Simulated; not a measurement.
Geometry optimisation: input, command and trajectory.

```yaml
crystal:
  lattice:
    - [6.9458529995, 0.0, 0.0]
    - [0.0, 3.7742677433, 0.0]
    - [0.0, 0.0, 5.2728855069]
  atoms:
    - { symbol: Zr, position: [0.6759940334, 0.25, 0.3744546525] }
    - { symbol: Zr, position: [0.3240059666, 0.75, 0.6255453475] }
    - { symbol: Zr, position: [0.8240059666, 0.75, 0.8744546525] }
    - { symbol: Zr, position: [0.1759940334, 0.25, 0.1255453475] }
    - { symbol: Si, position: [0.5425771994, 0.25, 0.8606784839] }
    - { symbol: Si, position: [0.4574228006, 0.75, 0.1393215161] }
    - { symbol: Si, position: [0.9574228006, 0.75, 0.3606784839] }
    - { symbol: Si, position: [0.0425771994, 0.25, 0.6393215161] }
basis:
  ecutwfc: 420
kpoints:
  mp_grid: { grid: [6, 10, 8] }
hamiltonian:
  xc: pbesol
scf:
  occupations: { method: gaussian, width: 0.1 }
output:
  forces: true
  stress: true
  eigenvalues: true
  write_density: true
  write_potential: true
  elf: true
  volumetric_format: npy
relax:
  adjacent_minimum: "off"
  f_tol: 0.01
  max_steps: 60
  cell: { stress_tol: 0.1 }
```

```bash
dft run input.yaml --threads 2 --pin off --max-ram 5120MiB --backend cpu --events-out ev --progress --plain --runs-dir out
```

The calculation used an electronic-structure code, DFT PBEsol, scalar-relativistic, plane waves, PAW.

Of 5 frames 4 are shown, positions in Å and forces in eV/Å; the SCF threshold varies from step to step. Steps run on the plane waves of an earlier cell, with a Pulay correction in the pressure. The basis is chosen afresh for the last frame, the zero of the energies, and at times for earlier ones too; energy and pressure can step there, also at an unchanged geometry. Where two frames share a geometry here, they differ by under 2 meV/atom and 0.3 GPa.

```xyz
8
Lattice="6.9459 0.0000 0.0000 0.0000 3.7743 0.0000 0.0000 0.0000 5.2729" Properties=species:S:1:pos:R:3:forces:R:3 pbc="T T T" step=1 free_energy_over_end_meV_per_atom=0.12 pressure_GPa=0.07
Zr    4.6954    0.9436    1.9745    0.0249    0.0000   -0.0263
Zr    2.2505    2.8307    3.2984   -0.0249    0.0000    0.0263
Zr    5.7234    2.8307    4.6109   -0.0249    0.0000   -0.0263
Zr    1.2224    0.9436    0.6620    0.0249    0.0000    0.0263
Si    3.7687    0.9436    4.5383   -0.0064    0.0000    0.0744
Si    3.1772    2.8307    0.7346    0.0064    0.0000   -0.0744
Si    6.6501    2.8307    1.9018    0.0064    0.0000    0.0744
Si    0.2957    0.9436    3.3711   -0.0064    0.0000   -0.0744
8
Lattice="6.9450 0.0000 0.0000 0.0000 3.7757 0.0000 0.0000 0.0000 5.2846" Properties=species:S:1:pos:R:3:forces:R:3 pbc="T T T" step=2 free_energy_over_end_meV_per_atom=0.12 pressure_GPa=-0.31
Zr    4.6977    0.9439    1.9744   -0.0349    0.0000    0.0375
Zr    2.2473    2.8318    3.3102    0.0349    0.0000   -0.0375
Zr    5.7198    2.8318    4.6167    0.0349    0.0000    0.0375
Zr    1.2252    0.9439    0.6679   -0.0349    0.0000   -0.0375
Si    3.7681    0.9439    4.5533   -0.0073    0.0000   -0.0133
Si    3.1769    2.8318    0.7314    0.0073    0.0000    0.0133
Si    6.6493    2.8318    1.9109    0.0073    0.0000   -0.0133
Si    0.2956    0.9439    3.3737   -0.0073    0.0000    0.0133
8
Lattice="6.9409 0.0000 0.0000 0.0000 3.7704 0.0000 0.0000 0.0000 5.2807" Properties=species:S:1:pos:R:3:forces:R:3 pbc="T T T" step=3 free_energy_over_end_meV_per_atom=0.03 pressure_GPa=0.08
Zr    4.6897    0.9426    1.9790    0.0105    0.0000   -0.0106
Zr    2.2512    2.8278    3.3017   -0.0105    0.0000    0.0106
Zr    5.7216    2.8278    4.6194   -0.0105    0.0000   -0.0106
Zr    1.2192    0.9426    0.6614    0.0105    0.0000    0.0106
Si    3.7664    0.9426    4.5529    0.0069    0.0000   -0.0172
Si    3.1745    2.8278    0.7278   -0.0069    0.0000    0.0172
Si    6.6449    2.8278    1.9125   -0.0069    0.0000   -0.0172
Si    0.2959    0.9426    3.3682    0.0069    0.0000    0.0172
8
Lattice="6.9454 0.0000 0.0000 0.0000 3.7727 0.0000 0.0000 0.0000 5.2769" Properties=species:S:1:pos:R:3:forces:R:3 pbc="T T T" step=5 free_energy_over_end_meV_per_atom=0.00 pressure_GPa=0.01
Zr    4.6954    0.9432    1.9754   -0.0018    0.0000    0.0007
Zr    2.2500    2.8295    3.3016    0.0018    0.0000   -0.0007
Zr    5.7227    2.8295    4.6139    0.0018    0.0000    0.0007
Zr    1.2227    0.9432    0.6631   -0.0018    0.0000   -0.0007
Si    3.7683    0.9432    4.5472    0.0006    0.0000   -0.0017
Si    3.1771    2.8295    0.7297   -0.0006    0.0000    0.0017
Si    6.6498    2.8295    1.9087   -0.0006    0.0000   -0.0017
Si    0.2956    0.9432    3.3682    0.0006    0.0000    0.0017
```

The run took 59 s on 2 threads of Intel(R) Xeon(R) 6975P-C (Granite Rapids), with other jobs on the host, peak memory 0.81 GiB.